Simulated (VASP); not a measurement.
# GaP (F-43m) in VASP: a series of runs

Aim: see how the results for GaP move with the level of theory and the settings. Levels: PBE, HSE06, PBE0. Tasks: optical spectrum, band structure.

All numbers are computed with VASP 6.6.1; they aren't measurements. Logs are shortened: lines on timing, memory, paths and dates and some standing lists are left out, and cuts for length are marked.

**Measured values to compare with.**

From “Stacking defects in GaP nanowires: Electronic structure and optical properties”, 2018, arxiv:1810.01194, for a bulk crystal of GaP at 10 K: band gap 2.34 eV (indirect).

The runs below are set against these values where they give the same quantity.

### 1 The structure

It takes space group F-43m (No. 216, cubic). The conventional cell has a = 5.437 Å, b = 5.437 Å, c = 5.437 Å, α = 90.00°, β = 90.00°, γ = 90.00°. Ga (site symmetry -43m) is surrounded by 4 P at 2.35 Å. P (site symmetry -43m) has 4 Ga at 2.35 Å as nearest neighbours.

### 2 Optical spectrum, PBE

INCAR reads:

```
ALGO = Normal ; CSHIFT = 0.1
EDIFF = 1E-6 ; ENCUT = 520
GGA = PE ; ISIF = 2
ISMEAR = 0 ; LASPH = T
LCHARG = F ; LOPTICS = T
LREAL = F ; LWAVE = F
NBANDS = 57 ; NEDOS = 1000
NELM = 80 ; PREC = Accurate
SIGMA = 0.03
```

KPOINTS reads:

```
k-points
0
Gamma
  8 8 8
```

POSCAR reads:

```
GaP                                     
1.0
    0.0000000000      2.7184163015      2.7184163015
    2.7184163015      0.0000000000      2.7184163015
    2.7184163015      2.7184163015      0.0000000000
  Ga              P             
     1     1
Direct
     0.0000000000000000    0.0000000000000000    0.0000000000000000
     0.2500000000000000    0.2500000000000000    0.2500000000000000
```

Potentials or basis: VASP PAW PBE potentials, release 64 (Ga_d, P).

Started as:

```bash
cat potpaw_PBE.64/Ga_d/POTCAR potpaw_PBE.64/P/POTCAR > POTCAR
mpirun -np 1 vasp_std > vasp.out
```

OUTCAR:

```text
EDIFF = 1E-6
   ENCUT = 520
   GGA = PE
   ISIF = 2
   ISMEAR = 0
   LASPH = T
   LREAL = F
   NELM = 80
   PREC = Accurate

 ion  position               nearest neighbor table
   1  0.000  0.000  0.000-   2 2.35   2 2.35   2 2.35   2 2.35
   2  0.250  0.250  0.250-   1 2.35   1 2.35   1 2.35   1 2.35

  LATTYP: Found a face centered cubic cell.
 ALAT       =     5.4368326030

  Lattice vectors:

 A1 = (   0.0000000000,   2.7184163015,   2.7184163015)
 A2 = (   2.7184163015,   0.0000000000,   2.7184163015)
 A3 = (   2.7184163015,   2.7184163015,   0.0000000000)

Analysis of symmetry for initial positions (statically):
=====================================================================
 Subroutine PRICEL returns:
 Original cell was already a primitive cell.

 Routine SETGRP: Setting up the symmetry group for a
 face centered cubic supercell.

 Subroutine GETGRP returns: Found 24 space group operations
 (whereof 24 operations were pure point group operations)
 out of a pool of 48 trial point group operations.

The static configuration has the point symmetry T_d .

Analysis of symmetry for dynamics (positions and initial velocities):
=====================================================================
 Subroutine PRICEL returns:
 Original cell was already a primitive cell.

 Routine SETGRP: Setting up the symmetry group for a
 face centered cubic supercell.

 Subroutine GETGRP returns: Found 24 space group operations
 (whereof 24 operations were pure point group operations)
 out of a pool of 48 trial point group operations.

The dynamic configuration has the point symmetry T_d .

 Subroutine INISYM returns: Found 24 space group operations
 (whereof 24 operations are pure point group operations),
 and found     1 'primitive' translations

----------------------------------------------------------------------------------------

                                     Primitive cell

  volume of cell :      40.1770

  direct lattice vectors                    reciprocal lattice vectors
     0.000000000  2.718416302  2.718416302    -0.183930622  0.183930622  0.183930622
     2.718416302  0.000000000  2.718416302     0.183930622 -0.183930622  0.183930622
     2.718416302  2.718416302  0.000000000     0.183930622  0.183930622 -0.183930622

  length of vectors
     3.844421202  3.844421202  3.844421202     0.318577182  0.318577182  0.318577182

  position of ions in fractional coordinates (direct lattice)
     0.000000000  0.000000000  0.000000000
     0.250000000  0.250000000  0.250000000

  ion indices of the primitive-cell ions
   primitive index   ion index
                 1           1
                 2           2

----------------------------------------------------------------------------------------

 KPOINTS: k-points

Automatic generation of k-mesh.
 Grid dimensions read from file:
 generate k-points for:    8    8    8

 Generating k-lattice:

  Cartesian coordinates                     Fractional coordinates (reciprocal lattice)
    -0.022991328  0.022991328  0.022991328     0.125000000  0.000000000  0.000000000
     0.022991328 -0.022991328  0.022991328     0.000000000  0.125000000  0.000000000
     0.022991328  0.022991328 -0.022991328     0.000000000  0.000000000  0.125000000

  Length of vectors
     0.039822148  0.039822148  0.039822148

  Shift w.r.t. Gamma in fractional coordinates (k-lattice)
     0.000000000  0.000000000  0.000000000

 Subroutine IBZKPT returns following result:
 ===========================================

 Found     29 irreducible k-points:

 Following reciprocal coordinates:
            Coordinates               Weight
  0.000000  0.000000  0.000000      1.000000
  0.125000  0.000000  0.000000      8.000000
  0.250000  0.000000  0.000000      8.000000
  0.375000  0.000000  0.000000      8.000000
  0.500000  0.000000  0.000000      4.000000
  0.125000  0.125000  0.000000      6.000000
[... 16 lines left out ...]
  0.500000  0.250000  0.125000     48.000000
 -0.375000  0.250000  0.125000     24.000000
 [... further k-points ...]
   k-points           NKPTS =     29   k-points in BZ     NKDIM =     29   number of bands    NBANDS=     57
   number of dos      NEDOS =   1000   number of ions     NIONS =      2
   total plane-waves  NPLWV =  27000
   dimension x,y,z NGX =    30 NGY =   30 NGZ =   30
   dimension x,y,z NGXF=    60 NGYF=   60 NGZF=   60
   ions per type =               1   1
   NGX,Y,Z   is equivalent  to a cutoff of  12.97, 12.97, 12.97 a.u.
   NGXF,Y,Z  is equivalent  to a cutoff of  25.95, 25.95, 25.95 a.u.
 SYSTEM =  unknown system
   PREC   = accura    normal or accurate (medium, high low for compatibility)
   ISTART =      0    job   : 0-new  1-cont  2-samecut
   ICHARG =      2    charge: 1-file 2-atom 10-const
   ISPIN  =      1    spin polarized calculation?
   LNONCOLLINEAR =      F non collinear calculations
   LSORBIT =      F    spin-orbit coupling
   LASPH  =      T    aspherical Exc in radial PAW
   ENCUT  =  520.0 eV  38.22 Ry    6.18 a.u.   7.15  7.15  7.15*2*pi/ulx,y,z
   NELM   =     80;   NELMIN=  2; NELMDL= -5     # of ELM steps
   EDIFF  = 0.1E-05   stopping-criterion for ELM
   LREAL  =      F    real-space projection
   EDIFFG = 0.1E-04   stopping-criterion for IOM
   NSW    =      0    number of steps for IOM
   IBRION =     -1    ionic relax: 0-MD 1-quasi-New 2-CG
   NFREE  =      0    steps in history (QN), initial steepest desc. (CG)
   ISIF   =      2    stress and relaxation
   ISYM   =      2    0-nonsym 1-usesym 2-fastsym
   POTIM  = 0.5000    time-step for ionic-motion
   TEBEG  =    0.0;   TEEND  =   0.0 temperature during run
   PSTRESS=    0.0 pullay stress
   NELECT =      18.0000    total number of electrons
   NUPDOWN=      -1.0000    fix difference up-down
   EMIN   =  10.00;   EMAX   =-10.00  energy-range for DOS
   EFERMI =   0.00;   METHOD = LEGACY
   ISMEAR =     0;   SIGMA  =   0.03  broadening in eV -4-tet -1-fermi 0-gaus
   EFERMI_NEDOS =   21; number of points for ismear=-14 and -15
   IALGO  =     38    algorithm
   IMIX   =      4    mixing-type and parameters
     AMIX     =   0.40;   BMIX     =  1.00
     AMIX_MAG =   1.60;   BMIX_MAG =  1.00
  volume/ion in A,a.u.               =      20.09       135.56
  Fermi-wavevector in a.u.,A,eV,Ry     =   1.252679  2.367220 21.350316  1.569204
  Thomas-Fermi vector in A             =   2.386568
   LORBIT       =      0    0 simple, 1 ext, 2 COOP (PROOUT), +10 PAW based schemes
   GGA     = PE    functional components
   LHFCALC =     F    Hartree Fock is set to
   AEXX    =    0.0000 exact exchange contribution
   IVDW    =     0    specifies the selected vdW correction
   LEPSILON=     F    determine dielectric tensor
   LRPA    =     F    only Hartree local field effects (RPA)
 non-spin polarized calculation
 Gauss-broadening in eV      SIGMA  =   0.03
  energy-cutoff  :      520.00
  volume of cell :       40.18
 maximum number of plane-waves:      1106
 NGX is ok and might be reduce to    30
   NGX = 15   NGY = 15   NGZ = 15

 number of electron      17.9999987 magnetization

 Free energy of the ion-electron system (eV)
  ---------------------------------------------------
  ext. energy  EPLUGINS =         0.00000000
  ---------------------------------------------------
  free energy    TOTEN  =        -9.11077276 eV

  energy without entropy =       -9.11077276  energy(sigma->0) =       -9.11077276

 E-fermi :   4.9073     XC(G=0):  -9.8674

 val. band max:        4.7297097929   @ k =   0.0000   0.0000   0.0000
 cond. band min:       6.3593272194   @ k =   0.3750   0.3750   0.0000
 fundamental gap:      1.6296174265
 Fermi energy:         4.9072938856

 k-point     1 :       0.0000    0.0000    0.0000
  band No.  band energies     occupation
      1      -9.8345      2.00000
      2      -9.8345      2.00000
      3      -9.8345      2.00000
      4      -9.7325      2.00000
      5      -9.7325      2.00000
      6      -7.8190      2.00000
[... 13 lines left out ...]
     20      20.6123      0.00000
     21      29.5603      0.00000
[... 529 lines left out ...]
 k-point    24 :      -0.3750    0.2500    0.1250
  band No.  band energies     occupation
      1      -9.9252      2.00000
      2      -9.8029      2.00000
      3      -9.7905      2.00000
      4      -9.7378      2.00000
      5      -9.7250      2.00000
      6      -5.3178      2.00000
[... 13 lines left out ...]
     20      23.7903      0.00000
     21      25.0106      0.00000

 [... further k-points ...]

 [bands above 21 left out]

------------------------ aborting loop because EDIFF is reached ----------------------------------------

  FORCE on cell =-STRESS in cart. coord.  units (eV):
  Direction    XX          YY          ZZ          XY          YZ          ZX
  --------------------------------------------------------------------------------------
  -------------------------------------------------------------------------------------
  Total        0.7798683      0.7798683      0.7798683      0.0000000      0.0000000     -0.0000000
  in kB       31.0995387     31.0995387     31.0995387      0.0000000      0.0000000     -0.0000000
  external PRESSURE =      31.0995387 kB  Pullay stress =       0.0000000 kB

 VOLUME and BASIS-vectors are now :
 -----------------------------------------------------------------------------
  energy-cutoff  :      520.00
  volume of cell :       40.18
      direct lattice vectors                 reciprocal lattice vectors
     0.000000000  2.718416302  2.718416302    -0.183930622  0.183930622  0.183930622
     2.718416302  0.000000000  2.718416302     0.183930622 -0.183930622  0.183930622
     2.718416302  2.718416302  0.000000000     0.183930622  0.183930622 -0.183930622

 POSITION                                       TOTAL-FORCE (eV/Angst)
 -----------------------------------------------------------------------------------
      0.00000      0.00000      0.00000         0.000000      0.000000      0.000000
      1.35921      1.35921      1.35921        -0.000000     -0.000000     -0.000000
 -----------------------------------------------------------------------------------
    total drift:                                0.000001      0.000001      0.000001

  FREE ENERGIE OF THE ION-ELECTRON SYSTEM (eV)
  ---------------------------------------------------
  free  energy   TOTEN  =        -9.1107727623 eV

  energy  without entropy=       -9.1107727623  energy(sigma->0) =       -9.11077276

 electrical conductivity sigma (Mega S m-1) (frequency dependency in vasprun.xml)
  --------------------------------------------------------------------------------------
       0.000       0.000       0.000
       0.000       0.000      -0.000
       0.000      -0.000       0.000

  frequency dependent IMAGINARY DIELECTRIC FUNCTION (independent particle, no local field effects) density-density
     E(ev)      X         Y         Z        XY        YZ        ZX
  --------------------------------------------------------------------------------------------------------------
     0.00000     0.00000     0.00000     0.00000     0.00000     0.00000     0.00000
     0.88284     0.15543     0.15543     0.15543    -0.00000    -0.00000    -0.00000
     1.76567     1.76504     1.76504     1.76504    -0.00000    -0.00000    -0.00000
     2.64851    10.23494    10.23494    10.23494    -0.00000     0.00000    -0.00000
     3.53135     9.38720     9.38720     9.38720    -0.00000    -0.00000     0.00000
     4.41418    37.40650    37.40650    37.40650    -0.00000    -0.00000     0.00000
[... 92 lines left out ...]
    86.51799     0.00016     0.00016     0.00016     0.00000    -0.00000    -0.00000
    87.40083     0.00015     0.00015     0.00015     0.00000    -0.00000    -0.00000

  frequency dependent      REAL DIELECTRIC FUNCTION (independent particle, no local field effects) density-density
     E(ev)        X           Y           Z          XY          YZ          ZX
  --------------------------------------------------------------------------------------------------------------
     0.00000    11.61030    11.61030    11.61030    -0.00000    -0.00000    -0.00000
     0.88284    12.23002    12.23002    12.23002    -0.00000    -0.00000     0.00000
     1.76567    15.52180    15.52180    15.52180    -0.00000    -0.00000     0.00000
     2.64851    26.38936    26.38936    26.38936    -0.00000     0.00000     0.00000
     3.53135    19.74188    19.74188    19.74188    -0.00000    -0.00000     0.00000
     4.41418     5.04494     5.04494     5.04494     0.00000    -0.00000    -0.00000
[... 92 lines left out ...]
    86.51799     0.94592     0.94592     0.94592     0.00000     0.00000    -0.00000
    87.40083     0.94730     0.94730     0.94730     0.00000     0.00000    -0.00000

  frequency dependent IMAGINARY DIELECTRIC FUNCTION (independent particle, no local field effects) current-current
     E(ev)      X         Y         Z        XY        YZ        ZX
  --------------------------------------------------------------------------------------------------------------
     0.00000    24.06596    24.06596    24.06596     0.00000    -0.00000     0.00000
     0.88284     2.70024     2.70024     2.70024     0.00000    -0.00000     0.00000
     1.76567     3.43610     3.43610     3.43610     0.00000    -0.00000     0.00000
     2.64851    12.16459    12.16459    12.16459     0.00000     0.00000     0.00000
     3.53135    10.49405    10.49405    10.49405     0.00000     0.00000     0.00000
     4.41418    37.60043    37.60043    37.60043     0.00000    -0.00000    -0.00000
[... 92 lines left out ...]
    86.51799     0.00004     0.00004     0.00004     0.00000     0.00000     0.00000
    87.40083     0.00003     0.00003     0.00003     0.00000     0.00000     0.00000

  frequency dependent      REAL DIELECTRIC FUNCTION (independent particle, no local field effects) current-current
     E(ev)        X           Y           Z          XY          YZ          ZX
  --------------------------------------------------------------------------------------------------------------
     0.00000    11.58819    11.58819    11.58819    -0.00000    -0.00000     0.00000
     0.88284    12.19698    12.19698    12.19698    -0.00000     0.00000     0.00000
     1.76567    15.33005    15.33005    15.33005    -0.00000     0.00000     0.00000
     2.64851    25.60686    25.60686    25.60686    -0.00000     0.00000     0.00000
     3.53135    19.25400    19.25400    19.25400     0.00000     0.00000     0.00000
     4.41418     3.25635     3.25635     3.25635     0.00000     0.00000    -0.00000
[... 92 lines left out ...]
    86.51799     0.94593     0.94593     0.94593     0.00000    -0.00000    -0.00000
    87.40083     0.94731     0.94731     0.94731     0.00000    -0.00000    -0.00000
```

It took 69 s on 1 thread of Intel Xeon Platinum 8488C (Sapphire Rapids), shared host; peak memory 0.21 GiB.

What came out:

```
Free energy            : -9.1108 eV
Pressure               : 3.1 GPa
Band gap on the k mesh : 1.63 eV, indirect (least direct gap 1.89 eV)
```

Levels at points of the mesh, in eV from the valence-band top:
```csv
k point,band 5,band 6,band 7,band 8,band 9,band 10,band 11,band 12,band 13,band 14
"(0.00, 0.00, 0.00)",-14.46,-12.55,0.00,0.00,0.00,1.89,3.89,3.89,3.89,8.84
"(0.50, 0.00, 0.00)",-14.45,-10.46,-6.67,-1.13,-1.13,1.70,4.72,4.72,8.30,10.94
"(0.50, 0.50, 0.00)",-14.44,-9.55,-6.79,-2.71,-2.71,1.64,1.81,10.65,10.65,11.27
```

Dielectric function (mean over the directions given):
| energy (eV) | real part | imaginary part |
| --- | --- | --- |
| 0.26 | 11.66 | 0.04 |
| 0.71 | 11.99 | 0.12 |
| 1.24 | 12.96 | 0.28 |
| 1.77 | 15.52 | 1.76 |
| 2.21 | 16.36 | 1.38 |
| 2.74 | 24.32 | 19.55 |
| 3.27 | 15.32 | 6.61 |
| 3.80 | 18.62 | 16.12 |
| 4.24 | 10.43 | 23.52 |
| 4.77 | -9.58 | 9.47 |
| 5.30 | 0.91 | 11.58 |
| 5.74 | 1.67 | 13.14 |
| 6.27 | -10.72 | 9.19 |
| 6.80 | -6.38 | 5.77 |
| 7.33 | -4.40 | 3.11 |
| 7.77 | -4.22 | 1.83 |
| 8.30 | -2.34 | 2.10 |
| 8.83 | -2.24 | 2.66 |
| 9.27 | -2.48 | 2.29 |
| 9.80 | -2.84 | 1.82 |
| 10.33 | -2.17 | 1.08 |
| 10.86 | -1.27 | 1.14 |
| 11.30 | -1.43 | 1.30 |
| 11.83 | -1.36 | 0.64 |
| 12.36 | -0.96 | 0.62 |
| 12.80 | -0.78 | 0.59 |
| 13.33 | -0.74 | 0.40 |
| 13.86 | -0.54 | 0.38 |
| 14.39 | -0.31 | 0.28 |
| 14.83 | -0.32 | 0.27 |
| 15.36 | -0.18 | 0.29 |
| 15.89 | -0.06 | 0.33 |
| 16.33 | -0.04 | 0.20 |
| 16.86 | 0.09 | 0.21 |
| 17.39 | 0.08 | 0.26 |
| 17.92 | 0.20 | 0.18 |
| 18.36 | 0.27 | 0.19 |
| 18.89 | 0.26 | 0.30 |
| 19.42 | 0.24 | 0.26 |
| 19.95 | 0.37 | 0.18 |

Caveat: spectra need much finer meshes, so this one isn't converged; independent-particle spectra lack excitons.

### 3 Band structure, HSE06, spin-orbit coupling, no magnetisation

POSCAR reads:

```
GaP                                     
1.0
    0.0000000000      2.7184163014      2.7184163014
    2.7184163014      0.0000000000      2.7184163014
    2.7184163014      2.7184163014      0.0000000000
  Ga              P             
     1     1
Direct
     0.0000000000000000    0.0000000000000000    0.0000000000000000
     0.2500000000000000    0.2500000000000000    0.2500000000000000
```

INCAR.step1 reads:

```
PREC = Accurate
ENCUT = 520
EDIFF = 1E-5
ISMEAR = 0
SIGMA = 0.03
LREAL = F
LASPH = T
NELM = 80
ALGO = Normal
ISIF = 2
LWAVE = T
LCHARG = F
MAGMOM = 0 0 0 0 0 0
LORBIT = 11
LSORBIT = T
GGA_COMPAT = F
KPAR = 4
GGA = PE
```

INCAR.step2 reads:

```
PREC = Accurate
ENCUT = 520
EDIFF = 1E-7
ISMEAR = 0
SIGMA = 0.03
LREAL = F
LASPH = T
NELM = 80
ALGO = Normal
ISIF = 2
LWAVE = F
LCHARG = F
MAGMOM = 0 0 0 0 0 0
LORBIT = 11
LSORBIT = T
GGA_COMPAT = F
GGA = PE
LHFCALC = T
HFSCREEN = 0.2
PRECFOCK = Fast
KPAR = 4
ISTART = 1
```

KPOINTS reads:

```
Automatic mesh
0
Gamma
  4 4 4
```

KPOINTS_OPT reads:

```
explicit points
6
Reciprocal
 0.0000000000  0.0000000000  0.0000000000 1
 0.3750000000  0.3750000000  0.7500000000 1
 0.5000000000  0.5000000000  0.5000000000 1
 0.6250000000  0.2500000000  0.6250000000 1
 0.5000000000  0.2500000000  0.7500000000 1
 0.5000000000  0.0000000000  0.5000000000 1
```

Potentials or basis: VASP PAW PBE potentials, release 64 (Ga_d, P).

Started as:

```bash
cat potpaw_PBE.64/Ga_d/POTCAR potpaw_PBE.64/P/POTCAR > POTCAR
cp INCAR.step1 INCAR
mpirun -np 4 vasp_ncl > vasp.out
cp INCAR.step2 INCAR
mpirun -np 4 vasp_ncl > vasp.out
```

Run time: 7.5 min. Hardware: 4 MPI ranks of Intel Xeon Platinum 8488C (Sapphire Rapids), shared host; peak memory 0.36 GiB.

The run converged. Its results:

```
Free energy                                           : -10.7019 eV
Pressure                                              : 1.6 GPa
Valence electrons inside the program's atomic spheres : Ga 11.71; P 2.58
```

Caveat: the k mesh is coarse (spacing up to 0.50 Å⁻¹), so the values aren't converged, least of all with exact exchange; the PAW data sets were made with another functional, which shifts forces and pressure a little.

### 4 Band structure, PBE

INCAR reads:

```
  ALGO = Normal
  EDIFF = 1E-6
  ENCUT = 520
  GGA = PE
  ISIF = 2
  ISMEAR = 0
  KPAR = 4
  LASPH = True
  LCHARG = False
  LREAL = False
  LWAVE = False
  NBANDS = 16
  NELM = 80
  PREC = Accurate
  SIGMA = 0.03
```

KPOINTS reads:

```
k-points
0
Gamma
  6 6 6
```

POSCAR is that of step 3.

KPOINTS_OPT is that of step 3.

Started as:

```bash
cat potpaw_PBE.64/Ga_d/POTCAR potpaw_PBE.64/P/POTCAR > POTCAR
mpirun -np 4 vasp_std > vasp.out
```

It took 9.4 s on 4 MPI ranks of Intel Xeon Platinum 8488C (Sapphire Rapids), shared host; peak memory 0.16 GiB.

Results (log left out):

```
Free energy             : -9.0970 eV
Pressure                : 3.1 GPa
Band gap on the k mesh  : 1.64 eV, indirect (least direct gap 1.89 eV)
Band gap along the path : 1.64 eV, indirect (least direct gap 1.89 eV)
```

Levels at points of the mesh, in eV from the valence-band top:
```
           k point  band 7  band 8  band 9  band 10  band 11  band 12
(0.00, 0.00, 0.00)    0.00    0.00    0.00     1.89     3.88     3.88
(0.50, 0.00, 0.00)   -6.68   -1.13   -1.13     1.69     4.72     4.72
(0.50, 0.50, 0.00)   -6.79   -2.71   -2.71     1.64     1.81    10.65
```

(Continued in part 2 of 2.)
